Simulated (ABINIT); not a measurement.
Runs of ABINIT 10.8.3 (patched build) on CaSi2. The structure is trigonal, space group P-3m1 (No. 164). The conventional cell has a = 3.850 Å, b = 3.850 Å, c = 5.200 Å, α = 90.00°, β = 90.00°, γ = 120.00°. Ca (site symmetry -3m) is surrounded by 6 Si at 3.04 Å. Si (site symmetry 3m) has 3 Si at 2.45 Å as nearest neighbours. Measurements of this composition are mostly on another form, of space group No. 166.

| task | level | potentials or basis | k mesh | cutoff (eV) | fine-grid cutoff | gap on the mesh (eV) | pressure (GPa) | largest force (eV/Å) |
| --- | --- | --- | --- | --- | --- | --- | --- | --- |
| band structure | rPW86PBE | JTH PAW PBE v2.0 | 8 × 8 × 5 | 517 | 1034.03 eV | none | 0.4 | 0.76 |
| band structure | WC | JTH PAW PBE v2.0 | 8 × 8 × 5 | 517 | 1034.03 eV | none | (a) | 0.85 |
| single point | PBEsol | JTH PAW PBE v2.0 | 5 × 5 × 3 | 517 | 1034.03 eV | 0.42 | -2.9 | 0.79 |
| band structure | LDA | PseudoDojo NC SR LDA v0.4.1 standard | 8 × 8 × 5 | 980 | - | none | -4.9 | 0.85 |
| single point | LDA | JTH PAW LDA v2.0 | 10 × 10 × 6 | 463 | 925.187 eV | none | - | (b) |

Alike in all rows: no spin polarisation; cell as given; smearing fermi-dirac 0.05 eV.

Q: Estimate the missing entries.

A: (a) -3.0; (b) 0.81.

Caveats: the PAW data sets were made with another functional, which shifts forces and pressure a little (some runs); an odd mesh through Γ misses points on the zone boundary, where band edges often lie (some runs).

A gap of «none» marks a metal or a gap under the smearing width.

Runs at the PBE level aren't shown here.

Wall-clock times with 3 atoms in the input: PBEsol single point, 29 s; LDA single point, 42 s; WC band structure, 2.5 min; rPW86PBE band structure, 3.1 min; LDA band structure, 3.5 min. They ran on one thread of Arm Neoverse V2. Launch command: `abinit run.abi > log 2>&1`. The times give a sense of scale, and aren't a controlled comparison. The hosts were shared, so the times are rough.
